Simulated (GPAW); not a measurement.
Ti:

```
Ti
1.0
     2.95000    0.00000    0.00000
    -1.47500    2.55477    0.00000
     0.00000    0.00000    4.68000
Ti
2
Direct
  0.66667 0.33333 0.75000
  0.33333 0.66667 0.25000
```

```yaml
Program: GPAW 26.7.0
Task: relaxation of cell and atoms
Functional: revPBE
Dispersion: D3(BJ)
Potentials_or_basis: the program's PAW data sets (release 1.2.1) made for this functional
Cutoff: 600 eV
Basis: pw
k_mesh: 10 × 10 × 6
Occupations: fermi-dirac, width 0.05 eV
Spin: no spin polarisation
```

At the start: pressure -10.2 GPa; volume 17.64 Å³/atom.

**Question.** Where does the relaxation end?

**Answer.** Over 6 steps the energy falls by 46.2 meV/atom and the volume is 16.01 Å³/atom (-9.2 %); space group P6_3/mmc (No. 194, to 0.05 Å).

Step by step:
| step | energy change (eV) | largest force (eV/Å) | pressure (GPa) | volume (Å³) |
| --- | --- | --- | --- | --- |
| 1 | 0.0000 | 0.0000 | -10.24 | 35.27 |
| 2 | -0.0433 | 0.0000 | -8.00 | 34.43 |
| 3 | -0.0909 | 0.0000 | 0.68 | 31.85 |
| 4 | -0.0924 | 0.0000 | -0.03 | 32.03 |
| 5 | -0.0924 | 0.0000 | -0.01 | 32.03 |
| 6 | -0.0924 | 0.0000 | 0.05 | 32.01 |

Final structure:
```
CELL_PARAMETERS angstrom
2.86091 0.00000 0.00000
-1.43046 2.47762 0.00000
0.00000 0.00000 4.51630
ATOMIC_POSITIONS crystal
Ti 0.66667 0.33333 0.75000
Ti 0.33333 0.66667 0.25000
```

Caveat: the real-space grid changes only in steps as the cell moves; pairwise dispersion overbinds metals, which lowers pressure and volume.

Timing: the revPBE+D3(BJ) cell relaxation behind this (2 atoms in its input) took 3.2 min of wall time on one thread of Arm Neoverse V1. The host was shared, so the time is rough.
